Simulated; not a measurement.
CuO:

```
Cu O
1.0
     1.99097   -2.15355    0.00000
     1.99097    2.15355    0.00000
     0.00000    0.00000    5.15593
Cu O
2 2
Direct
  0.50000 0.00000 0.00000
  0.00000 0.50000 0.50000
  0.50000 0.50000 0.25000
  0.50000 0.50000 0.75000
```

Measurements of this composition are mostly on another form, of space group No. 15.

Base run:

```yaml
Program: an electronic-structure code
Functional: LDA
Potentials_or_basis: built-in PAW
Cutoff: 420 eV
Density_cutoff: 1680 eV
k_mesh: 9 × 9 × 5
Occupations: fermi-dirac, width 0.05 eV
Spin: no spin polarisation
Hubbard_terms: Cu d U = 4.5 eV
```

Its results: band gap on the k mesh none (metal or under the smearing width); pressure -9.8 GPa.

Question: The run is repeated on the same cell with these changes: hubbard terms from Cu d U = 4.5 eV to none; hubbard projectors from ortho-atomic (the default) to none. What comes out?

Answer: Band gap on the k mesh none (metal or under the smearing width); pressure -12.2 GPa.

Caveats: the run has no spin polarisation; the PAW data sets come from PBE, with cores solved anew for the run's functional, which leaves a small shift of forces and pressure; U without spin polarisation on a metal has little footing (some runs); semilocal functionals often make such compounds metallic where correlation or magnetic order opens a gap, which also shifts bond lengths (some runs).

Not every run made on this cell is shown here.

Wall times with 4 atoms in the input: LDA band structure, 7.5 s on 2 threads of Arm Neoverse V2; LDA+U band structure, 8.9 s on 2 threads of Arm Neoverse V1. Launch command: `dft run input.yaml --threads 2 --pin off --max-ram 5632MiB --backend cpu --events-out ev --progress --plain --runs-dir out`. The times give a sense of scale, and aren't a controlled comparison. The hosts were shared, so the times are rough. The program was a development build.
